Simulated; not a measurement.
## Ga2AsP under changes of volume

One of the cells (21.461 Å³/atom); the others are scaled copies at fixed shape and fractional positions:

```xyz
4
Lattice="1.9651 1.1346 6.4173 -1.9651 1.1346 6.4173 0.0000 -2.2691 6.4173" Properties=species:S:1:pos:R:3 pbc="T T T"
As    0.0000    0.0000   16.8466
Ga    0.0000    0.0000    9.5779
Ga    0.0000    0.0000    0.0471
P     0.0000    0.0000    7.2190
```

The cell comes from a database or a generator and needn't be the stable form of this composition.

* Program: an electronic-structure code
* Functional: PBE
* Potentials or basis: all-electron LAPW, scalar-relativistic
* Cutoff: 324 eV (chosen from the basis error)
* Basis error allowed: 0.001 eV/atom
* k mesh: 8 × 8 × 8
* Occupations: fermi-dirac, width 0.05 eV
* Spin: no spin polarisation

```tsv
volume (Å³/atom)	energy over the lowest point (meV/atom)	pressure (GPa)	gap on the mesh (eV)	largest force (eV/Å)
20.174	49.08	8.3	1.31	0.089
20.603	29.60	6.2	1.25	0.070
21.032	15.48	4.3	1.13	0.053
21.461	?	?	?	?
21.890	1.15	1.1	0.86	0.032
22.320	0.00	-0.2	0.72	0.027
22.749	2.32	-1.5	0.58	0.023
```

**Question.** What does the run at 21.461 Å³/atom give?

**Answer.** Energy over the lowest point 6.16 meV/atom; pressure 2.6 GPa; gap on the mesh 1.00 eV; largest force 0.037 eV/Å.

Worked out: A Birch-Murnaghan fit of order 3 (a polynomial in V^(-2/3)) to the other rows has its minimum at 22.24 Å³/atom with B0 = V·E''(V) = 68 GPa and B' = 4.6 at fixed shape and positions, which overstates the stiffness. It gives 6.16 meV/atom at 21.461 Å³/atom, against the run's 6.16, and -dE/dV = 2.6 GPa, against 2.6. A parabola through the other rows of the gap, of slope -6.33 eV per unit of ln V there, gives 1.01 eV, against the run's 1.00.

Energies are extrapolated to zero smearing.

A mesh can miss the band edges. Spin-orbit coupling on As, Ga is left out.

Cost: 7 timed runs behind this (PBE single point; inputs of 4 atoms) took 2.7 to 2.8 min of wall time each (median 2.7 min), on 2 threads of Arm Neoverse N1. Launch command: `dft run input.yaml --threads 2 --pin off --max-ram 6144MiB --backend cpu --events-out ev --progress --plain --runs-dir out`. The hosts were shared, and the program was a development build.
